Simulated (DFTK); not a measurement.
# TaC (Fm-3m) in DFTK: equation of state

Aim: energy against volume of TaC in PBE, for its equilibrium volume and stiffness.

Program: DFTK 0.8.2. These are calculated values, not measurements. Logs are shortened: lines on timing, memory, paths and dates and some standing lists are left out, and cuts for length are marked.

### 1 The structure

The structure is cubic, space group Fm-3m (No. 225). The conventional cell has a = 4.446 Å, b = 4.446 Å, c = 4.446 Å, α = 90.00°, β = 90.00°, γ = 90.00°. Ta (site symmetry m-3m) is surrounded by 6 C at 2.22 Å. Around C (site symmetry m-3m) lie 6 Ta at 2.22 Å.

### 2 Equation of state, PBE

run.jl

```julia
using DFTK
using PseudoPotentialData
using Unitful, UnitfulAtomic
using LinearAlgebra, Printf
include("save.jl")
disable_threading()

# lattice vectors are the columns
lattice = austrip(1u"Å") * [           0.0          2.223          2.223;
                    2.223            0.0          2.223;
                    2.223          2.223            0.0]
symbols   = [:Ta, :C]
positions = [[0.0, 0.0, 0.0],
             [0.5, 0.5, 0.5]]
pseudopotentials = PseudoFamily("dojo.nc.sr.pbe.v0_4_1.standard.upf")
elements = Dict(s => ElementPsp(s, pseudopotentials) for s in unique(symbols))
atoms    = [elements[s] for s in symbols]

build_model(lattice, positions; symmetries=true) =
    model_DFT(lattice, atoms, positions;
              functionals=PBE(),
              temperature=austrip(0.05u"eV"),
              smearing=Smearing.FermiDirac(),
              symmetries)
Ecut  = 41.0  # hartree
kgrid = [10, 10, 10]
tol   = 1e-6
to_GPa = ustrip(uconvert(u"GPa", 1u"hartree/bohr^3"))

results["points"] = []
for scale in [0.94, 0.96, 0.98, 1.0, 1.02, 1.04, 1.06]
    println("\n=== scale = ", scale)
    model = build_model(cbrt(scale) * lattice, positions)
    basis = PlaneWaveBasis(model; Ecut, kgrid)
    t0 = time()
    scfres = self_consistent_field(basis;
                                   tol,
                                   nbandsalg=AdaptiveBands(model; n_bands_converge=13))
    seconds = time() - t0
    @printf "SCF: %d iterations, %.1f s\n" scfres.n_iter seconds
    forces = compute_forces_cart(scfres)
    stress = compute_stresses_cart(scfres)
    @printf "V = %.5f Å^3  F = %.8f Ha  max force = %.5f eV/Å  p = %.4f GPa\n" ustrip(auconvert(u"Å^3", model.unit_cell_volume)) scfres.energies.total ustrip(auconvert(u"eV/Å", maximum(norm, forces))) (-tr(stress) / 3 * to_GPa)
    push!(results["points"], save_scf!(scfres; forces, stress, d=Dict{String,Any}("seconds" => seconds, "n_matvec" => get(scfres, :n_matvec, 0))))
end

# third-order Birch-Murnaghan fit in x = V^(-2/3)
V = [0.94, 0.96, 0.98, 1.0, 1.02, 1.04, 1.06] * abs(det(lattice))
E = [p["total"] for p in results["points"]]
x = V .^ (-2 / 3)
c = [x .^ 0 x x .^ 2 x .^ 3] \ E
Δ = c[3]^2 - 3c[2] * c[4]
if Δ > 0
    x0 = (-c[3] + sqrt(Δ)) / 3c[4]
    B0 = 4 / 9 * x0^(7 / 2) * (2c[3] + 6c[4] * x0)
    @printf "V0 = %.4f Å^3  B0 = %.2f GPa\n" ustrip(auconvert(u"Å^3", x0^(-3 / 2))) B0 * to_GPa
end
```

Potentials or basis: dojo.nc.sr.pbe.v0_4_1.standard.upf (PBE).

Command:

```sh
> julia --threads=1 run.jl  # save.jl only writes the numbers to a file and isn't shown; printed stress counts tension as positive; times include loading and compiling
```

The program printed:

```text
=== scale = 0.94
n     Energy            log10(ΔE)   log10(Δρ)   Diag   Δtime
---   ---------------   ---------   ---------   ----   ------
  1   -71.00503529849                   -0.53    4.7    4.65s
  2   -71.16447378399       -0.80       -1.26    2.3    2.91s
  3   -71.16584714273       -2.86       -1.66    2.1    2.01s
  4   -71.16594447158       -4.01       -2.51    1.3    2.22s
  5   -71.16596317844       -4.73       -3.23    2.7    2.70s
  6   -71.16596350921       -6.48       -3.83    2.5    2.67s
  7   -71.16596353680       -7.56       -4.44    2.2    1.84s
  8   -71.16596353784       -8.98       -5.06    2.2    2.61s
  9   -71.16596353797       -9.90       -5.61    2.2    2.51s
 10   -71.16596353797      -11.18       -6.59    2.1    2.64s
SCF: 10 iterations, 27.1 s
V = 20.65267 Å^3  F = -71.16596354 Ha  max force = 0.00000 eV/Å  p = 31.0130 GPa

=== scale = 0.96
n     Energy            log10(ΔE)   log10(Δρ)   Diag   Δtime
---   ---------------   ---------   ---------   ----   ------
[... 50 further cycles ...]
  1   -70.99845156627                   -0.54    4.7    5.33s
  2   -71.16898777405       -0.77       -1.23    2.4    3.37s
  3   -71.17033559604       -2.87       -1.58    2.1    3.13s
  4   -71.17050352809       -3.77       -2.43    1.5    2.15s
  5   -71.17052961265       -4.58       -3.05    2.8    3.28s
  6   -71.17053000025       -6.41       -3.62    2.4    3.28s
  7   -71.17053009546       -7.02       -4.31    2.0    2.90s
  8   -71.17053009777       -8.64       -4.84    2.4    3.27s
  9   -71.17053009809       -9.49       -5.36    1.8    2.85s
 10   -71.17053009812      -10.55       -6.28    2.2    2.55s
SCF: 10 iterations, 33.1 s
V = 23.28918 Å^3  F = -71.17053010 Ha  max force = 0.00000 eV/Å  p = -11.7014 GPa
V0 = 22.3972 Å^3  B0 = 323.53 GPa
```

Wall time 8.9 min (1 thread of AMD EPYC 9R14 (Zen 4), shared host); peak memory 1.8 GiB.

What came out:

```yaml
Equilibrium_volume: 11.20 Å³/atom
Bulk_modulus: 324 GPa
Pressure_derivative_of_the_bulk_modulus: 4.2
```

Energy against volume, from the lowest point:
```csv
volume (Å³/atom),energy (meV/atom)
10.326,78.89
10.546,42.58
10.766,18.08
10.985,4.23
11.205,0.00
11.425,4.46
11.645,16.76
```

Spin-orbit coupling is left out, which matters for the levels of Ta. Zero-point motion and thermal expansion aren't in these numbers.

### 3 Single point, PBE, 10.33 Å³/atom (volume scaled by 0.94)

run.jl is that of step 2.

Potentials or basis: dojo.nc.sr.pbe.v0_4_1.standard.upf (PBE).

Command:

```sh
> julia --threads=1 run.jl  # one pass of the loop, scale = 0.94; save.jl only writes the numbers to a file and isn't shown; printed stress counts tension as positive; times include loading and compiling
```

Run time: 27 s. Hardware: 1 thread of AMD EPYC 9R14 (Zen 4), shared host.

The run converged. Its results:

```yaml
Free_energy: -1936.5245 eV
Pressure: 31.0 GPa
Band_gap_on_the_k_mesh: none (metal or under the smearing width)
```

### 4 Single point, PBE, 10.55 Å³/atom (volume scaled by 0.96)

run.jl is that of step 3.

Command:

```sh
> julia --threads=1 run.jl  # one pass of the loop, scale = 0.96; save.jl only writes the numbers to a file and isn't shown; printed stress counts tension as positive; times include loading and compiling
```

Wall time 27 s (1 thread of AMD EPYC 9R14 (Zen 4), shared host).

The run converged. Its results:

```yaml
Free_energy: -1936.5971 eV
Pressure: 22.0 GPa
Band_gap_on_the_k_mesh: none (metal or under the smearing width)
```

### 5 Single point, PBE, 10.77 Å³/atom (volume scaled by 0.98)

run.jl is that of step 4.

Command:

```sh
> julia --threads=1 run.jl  # one pass of the loop, scale = 0.98; save.jl only writes the numbers to a file and isn't shown; printed stress counts tension as positive; times include loading and compiling
```

Wall time 32 s (1 thread of AMD EPYC 9R14 (Zen 4), shared host).

It converged, with:

* Free energy: -1936.6461 eV
* Pressure: 13.8 GPa
* Band gap on the k mesh: none (metal or under the smearing width)

### 6 Single point, PBE, 10.99 Å³/atom

run.jl is that of step 5.

Potentials or basis: dojo.nc.sr.pbe.v0_4_1.standard.upf (PBE).

Command:

```sh
> julia --threads=1 run.jl  # one pass of the loop, scale = 1.0; save.jl only writes the numbers to a file and isn't shown; printed stress counts tension as positive; times include loading and compiling
```

Run time: 33 s. Hardware: 1 thread of AMD EPYC 9R14 (Zen 4), shared host.

Results (log left out):

* Free energy: -1936.6738 eV
* Pressure: 6.4 GPa
* Band gap on the k mesh: none (metal or under the smearing width)

### 7 Single point, PBE, 11.21 Å³/atom (volume scaled by 1.02)

run.jl is that of step 6.

Command:

```sh
> julia --threads=1 run.jl  # one pass of the loop, scale = 1.02; save.jl only writes the numbers to a file and isn't shown; printed stress counts tension as positive; times include loading and compiling
```

It took 32 s on 1 thread of AMD EPYC 9R14 (Zen 4), shared host.

It converged, with:

```
Free energy            : -1936.6823 eV
Pressure               : -0.3 GPa
Band gap on the k mesh : none (metal or under the smearing width)
```

### 8 Single point, PBE, 11.42 Å³/atom (volume scaled by 1.04)

run.jl is that of step 7.

Command:

```sh
> julia --threads=1 run.jl  # one pass of the loop, scale = 1.04; save.jl only writes the numbers to a file and isn't shown; printed stress counts tension as positive; times include loading and compiling
```

It took 32 s on 1 thread of AMD EPYC 9R14 (Zen 4), shared host.

The run converged. Its results:

```yaml
Free_energy: -1936.6734 eV
Pressure: -6.3 GPa
Band_gap_on_the_k_mesh: none (metal or under the smearing width)
```

### 9 Single point, PBE, 11.64 Å³/atom (volume scaled by 1.06)

run.jl is that of step 8.

Potentials or basis: dojo.nc.sr.pbe.v0_4_1.standard.upf (PBE).

Command:

```sh
> julia --threads=1 run.jl  # one pass of the loop, scale = 1.06; save.jl only writes the numbers to a file and isn't shown; printed stress counts tension as positive; times include loading and compiling
```

It took 33 s on 1 thread of AMD EPYC 9R14 (Zen 4), shared host.

The run converged. Its results:

* Free energy: -1936.6488 eV
* Pressure: -11.7 GPa
* Band gap on the k mesh: none (metal or under the smearing width)
